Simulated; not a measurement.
# Calculated gradients around a point defect for LiBr with a Br vacancy

Defect: a Br vacancy, cell charge +1, 53 atoms; a supercell of LiBr (rock salt type, Fm-3m) built from a Materials Project structure (computed, not necessarily an observed phase), with the ions relaxed around the defect (PBE).

Space group Fm-3m (No. 225); a = 16.3361 Å.

```
site  Wyckoff  site symmetry       x       y       z
 Li1      32f            .3m  0.3330  0.8330  0.8330
 Li2      24e           4m.m  0.5000  0.0000  0.8164
 Li6      48h           m.m2  0.8326  0.1674  0.0000
Li27       4a           m-3m  0.0000  0.5000  0.5000
Br28      48i           m.m2  0.6635  0.1635  0.0000
Br31      32f            .3m  0.8336  0.1664  0.1664
Br41      24e           4m.m  0.0000  0.5000  0.3363
```

One atom of each set is listed; the run and its k-mesh use a cell of 53 atoms with edges of 11.55, 11.55, 11.55 Å.

The vacancy sits at fractional position (0.5000, 0.0000, 0.0000).

The numbers come from a DFT calculation (PBE, plane waves and PAW, scalar-relativistic, 420 eV cutoff, Γ-centred 2×2×2 k-points, Fermi–Dirac smearing 0.01 eV, cell charge +1).

Conventions: |V_zz| ≥ |V_yy| ≥ |V_xx|, η = (V_xx − V_yy)/V_zz, C_Q = eQV_zz/h.

Moments used: Q(7Li) = -40.10 mb; Q(79Br) = 308.7 mb.

Q: List the sites by distance from the defect with their parameters.

A: The run is not spin-polarised.

```json
{"site": "Li2", "atoms alike": "6", "distance (Å)": "3.00", "to the next image (Å)": "9.67", "V_zz (10²¹ V/m²)": "0.058", "η": "0.00", "C_Q (MHz)": "-0.056"}
{"site": "Br28", "atoms alike": "12", "distance (Å)": "3.78", "to the next image (Å)": "7.77", "V_zz (10²¹ V/m²)": "-2.17", "η": "0.35", "C_Q (MHz)": "-16.2"}
{"site": "Li1", "atoms alike": "8", "distance (Å)": "4.73", "to the next image (Å)": "8.16", "V_zz (10²¹ V/m²)": "-0.005", "η": "0.00", "C_Q (MHz)": "0.004"}
{"site": "Br41", "atoms alike": "6", "distance (Å)": "5.49", "to the next image (Å)": "8.59", "V_zz (10²¹ V/m²)": "0.70", "η": "0.00", "C_Q (MHz)": "5.26"}
{"site": "Li6", "atoms alike": "12", "distance (Å)": "6.08", "to the next image (Å)": "6.08", "V_zz (10²¹ V/m²)": "-0.019", "η": "0.05", "C_Q (MHz)": "0.018"}
{"site": "Br31", "atoms alike": "8", "distance (Å)": "6.67", "to the next image (Å)": "6.67", "V_zz (10²¹ V/m²)": "-0.71", "η": "0.00", "C_Q (MHz)": "-5.28"}
{"site": "Li27", "atoms alike": "1", "distance (Å)": "8.17", "to the next image (Å)": "8.17", "V_zz (10²¹ V/m²)": "0.00", "η": "–", "C_Q (MHz)": "0"}
```

In the pure host every site is cubic and has no gradient, so all of these come from the defect and its images; values under about 0.05 can also be noise of the relaxation.

The defect repeats with the cell of 53 atoms, so it feels its images. Li6, Br31 and Li27 lie about as near to a second image as to the first, so V_zz and η there (zeros too) aren't those beside a lone defect. A uniform background compensates the cell's charge. With these PAW files V_zz is typically within 2 to 3 % of all-electron values, but misses above 10 % occur on Li.

Cost: the run behind this (53 atoms in its input) took 2.7 min (wall time) on one thread of Arm Neoverse V1, with a peak memory of 1.7 GiB. Command: `dft run input.yaml --threads 1 --pin off --max-ram 3072MiB --backend cpu --events-out ev --progress --plain --runs-dir out`. The machine was shared with other jobs. The program was a development build.
